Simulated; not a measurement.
## Calculation log, LiPd (P-6m2) (phonons)

Method: PBEsol, PAW on the program's default frozen-core files (fitted under PBE), scalar-relativistic.

The cell comes from a PAW relaxation under the same functional.

Command line:

```sh
dft run input.yaml --threads 1 --pin off --max-ram 3072MiB --backend cpu --events-out ev --progress --plain --runs-dir out
```

Input file:

```yaml
crystal:
  lattice:
    - [2.74142761082, 0.0, 0.0]
    - [-1.37071380541, 2.3741459536, 0.0]
    - [0.0, 0.0, 4.14710907101]
  atoms:
    - { symbol: Li, position: [0.0, 0.0, 0.0] }
    - { symbol: Pd, position: [0.333333333333, 0.666666666667, 0.5] }
kpoints:
  mp_grid: { grid: [14, 14, 8] }
scf:
  occupations: { method: fermi_dirac, width: 0.05 }
hamiltonian:
  xc: pbesol
  pseudopotentials: { kind: paw }
phonons:
  qmesh: [2, 2, 2]
  qpath:
    path:
      - [0.0, 0.0, 0.0]
      - [0.5, 0.0, 0.0]
      - [0.3333333333, 0.3333333333, 0.0]
      - [0.0, 0.0, 0.0]
      - [0.0, 0.0, 0.5]
      - [0.5, 0.0, 0.5]
      - [0.3333333333, 0.3333333333, 0.5]
      - [0.0, 0.0, 0.5]
      - [0.5, 0.0, 0.5]
    npoints: 6
  temperatures: { t_min: 0, t_max: 1000, t_step: 100 }
```

Output:

```
Warning: RAYON_NUM_THREADS=1 ignored (pool sized by the plan → 1); use --threads N
Engine: dft, aarch64-unknown-linux-gnu
Pseudopotentials: kind: paw
Pseudopotential: Li, paw, valence charge 3, recommended cutoff 420 eV (normal), Li.paw
Pseudopotential: Pd, paw, valence charge 18, recommended cutoff 420 eV (normal), Pd.paw
Functional definition: PBEsol
  exchange = pbesol_x
  correlation = pbesol_c
Crystal: 8 atoms, lattice volume = 107.967 Å³
Basis set: ecut = 420 eV, 2093 PW (Γ), FFT grids on a1, a1+a2, a3, exchange–correlation on 40×64×120 points (8 copies of the dense FFT grid, shifted against one another)
Bands: 51, of which v1, the nominal top of the filled ones, is band 42 counted from 1 (41 counted from 0)
Symmetry: 16 space group operations
k-points: 96 of 392 (time reversal used)
Non-local potential: Li, projectors of the file, l = 0: 3, l = 1: 2, l = 2: 1
Non-local potential: Pd, projectors of the file, l = 0: 2, l = 1: 2, l = 2: 2, l = 3: 1
PAW form: soft (Blöchl's): semilocal exchange-correlation on the pseudo side does not see the compensation charge
PAW frozen core: Pd, regenerated for the run's functional, and the local potential with it (the file was generated under x = pbe(κ = 0.804, μ = 0.2195149727645171), c = pbe(β = 0.06672455060314922))
PAW one-centre angular grid: Li, 110 points (default); XC on 64 Gauss nodes
PAW one-centre angular grid: Pd, 590 points (default); XC on 64 Gauss nodes
Initial density: handed on by an earlier stage of this run
Initial wavefunctions: those handed on with the density
Functional: x = pbesol(κ = 0.804, μ = 0.12345679012345678), c = pbesol(β = 0.046)
SCF iter   1: F=—  HF=-28441.832385 eV  |F-HF|=—  |Δ(HF+E_count)|=         —  Δρ=1.72e-7  dr2=1.81e-11  ethr=1.00e-12  ⟨swp⟩=4.2  Hψ=13459  notcnv=0
preconditioner: auto → Kerker (q_TF=auto, 2.617 Å⁻¹)  [metal: Δε(μ)=0.080 eV  Ē_g=6.848 eV  σ=0.050 eV  W_gap=0.38  n_scr=22 (ndim 8)  ℏωp=23.7 eV  f_vac=0.000  D(μ)=1.61/eV (n_scr^D=10)]
[... 150 lines left out ...]
E sigma→0 (E₀):  -28441.825412 eV
Entropy (-TS):   -0.013945 eV (-1.743 meV/atom)
Fermi energy:    12.055438 eV
--- Per-component energies (eV) ---
  E_band       = -1332.873894
  E_kinetic    = 2152.580935
  E_local      = -10840.139397  (includes V_loc(G=0)·N_el)
  E_nonlocal   = 742.885791
  E_hartree    = 4441.978033
  E_xc         = -715.860385
  E_vxc        = -903.251662  (∫ρ·V_xc dr)
  E_paw        = -14819.372057  (= ΣΔE_a)
  E_vpaw       = -1368.906623  (= ΣTr[D̂ρ^β])
  E_aug_tail   = 0.000977  (compensation charges beyond the density's cutoff)
  E_ewald      = -9405.102434
  E_core_change = 1.210096  (= ΣΔE_core)
  E_smearing   = -0.013945  (= −TS)
  E_closure    = 0.000000  (closes the sum)
  Σ components = -28441.832385   (vs F -28441.832385, Δ=0.00e0)
--- Forces (eV/Å), atoms counted from 1 ---
  atom   1  Li    -0.00000000     0.00000009    -0.00000000
  atom   2  Pd    -0.00000000     0.00000036    -0.00000000
  atom   3  Li    -0.00000000     0.00000009    -0.00000000
  atom   4  Pd     0.00000000     0.00000036    -0.00000000
  atom   5  Li    -0.00000000     0.00000009    -0.00000000
  atom   6  Pd    -0.00000000     0.00000036    -0.00000000
  atom   7  Li    -0.00000000     0.00000009    -0.00000000
  atom   8  Pd    -0.00000000     0.00000036    -0.00000000
  max |Σ_I F_I| component: 1.80e-6 eV/Å
--- Phonons: 6 displaced members + reference (amplitude 0.00125 Å, Σ member SCF iterations 47) ---
  symmetry images taken by strict's conditions (phonons.symmetry_images: auto; settled by no image being taken that strict refuses)
  ASR residual: 1.175e-3 → 0.000e0 eV/Å²; symmetrization residual: 1.236e-4 eV/Å²
  largest component of a force at the reference: 3.6e-7 eV/Å
  ASR residual per site (eV/Å²): 1.17e-3 6.41e-4
  Γ frequencies (cm⁻¹): 0.00 0.00 0.00 190.51 190.51 407.96
--- Phonons (by wavevector): 4 wavevectors in 1 supercell ---
  supercell 1 (4 cells, vectors [1, 0, 0], [0, 2, 0], [0, 0, 2] in multiples of the cell's): 6 displaced members by 0.00125 Å; free energy -28441.832385 eV; taken off its force constants: by the sum rule 1.2e-3, by the ...
  q = [0.0000, 0.0000, 0.0000] (star 1, supercell 1; hermiticity 1.15e-33, symmetrization 4.88e-6): -0.00 -0.00 -0.00 190.51 190.51 407.96
  q = [0.0000, 0.0000, -0.5000] (star 1, supercell 1; hermiticity 5.82e-17, symmetrization 1.78e-5): 48.99 48.99 114.97 185.89 185.89 455.80
  q = [0.0000, -0.5000, 0.0000] (star 3, supercell 1; hermiticity 2.18e-16, symmetrization 4.23e-16): 115.82 118.90 200.58 273.27 385.63 465.33
  q = [0.0000, -0.5000, -0.5000] (star 3, supercell 1; hermiticity 2.20e-16, symmetrization 4.23e-16): 118.09 129.98 186.08 268.90 394.07 433.58
  joined force constants: q→R imaginary residual 1.61e-17
  density of states and harmonic sums: on the 26×26×16 q-mesh, interpolated from the force constants of a 2×2×2 supercell (no non-analytic term)
  largest difference from the sums on the solved wave vectors: F 5.61e-2 eV, S 8.84e-5 and C_V 3.23e-5 eV/K
```

The run converged.

**Phonons on the q mesh**

Harmonic phonons of a crystal by Kohn-Sham DFT at the given cell, standard atomic masses, acoustic sum rule imposed; negative wavenumbers are unstable modes; one row a degenerate set, branches counted upwards.

| Item | Value |
| --- | --- |
| Unstable phonons | no |

```csv
point,q a (r.l.u.),q b (r.l.u.),q c (r.l.u.),branch,phonon wavenumber (cm⁻¹),degeneracy
Gamma,0,0,0,4,190.5,2
Gamma,0,0,0,6,408,1
M,0.5,0,0,1,115.8,1
M,0.5,0,0,2,118.9,1
M,0.5,0,0,3,200.6,1
M,0.5,0,0,4,273.3,1
M,0.5,0,0,5,385.6,1
M,0.5,0,0,6,465.3,1
A,0,0,0.5,1,49,2
A,0,0,0.5,3,115,1
A,0,0,0.5,4,185.9,2
A,0,0,0.5,6,455.8,1
L,0.5,0,0.5,1,118.1,1
L,0.5,0,0.5,2,130,1
L,0.5,0,0.5,3,186.1,1
L,0.5,0,0.5,4,268.9,1
L,0.5,0,0.5,5,394.1,1
L,0.5,0,0.5,6,433.6,1
```

### Harmonic thermodynamics

Sums over wave vectors interpolated from the q mesh.

- Zero point energy: 44.45 meV/atom

| temperature (K) | phonon heat capacity (k_B/atom) | phonon entropy (k_B/atom) | phonon free energy (meV/atom) |
| --- | --- | --- | --- |
| 100 | 1.425 | 0.958 | 41.53 |
| 200 | 2.299 | 2.26 | 27.45 |
| 300 | 2.636 | 3.266 | 3.45 |
| 400 | 2.783 | 4.047 | -28.2 |
| 500 | 2.857 | 4.677 | -65.88 |
| 600 | 2.899 | 5.202 | -108.5 |
| 700 | 2.925 | 5.651 | -155.3 |
| 800 | 2.942 | 6.043 | -205.7 |
| 900 | 2.954 | 6.39 | -259.3 |
| 1000 | 2.963 | 6.702 | -315.8 |

**Zone-centre phonons**

Optical zone-centre levels upwards with Mulliken labels, activity, and the element with most of the kinetic energy.

* Point group: -6m2

```csv
number,phonon wavenumber (cm⁻¹),label,infrared,raman,lead element
1,190.5,E',yes,yes,Li
2,408,A2'',yes,no,Li
```

Known limits: frozen-core PAW files fitted under PBE, their cores solved anew for the functional of the run; responses of metals move with mesh and smearing; coarse q mesh; activity by symmetry alone, a metal screens infrared modes.

Cost: 13 min on 1 thread of Arm Neoverse V2 (shared host), peak memory 0.96 GiB.
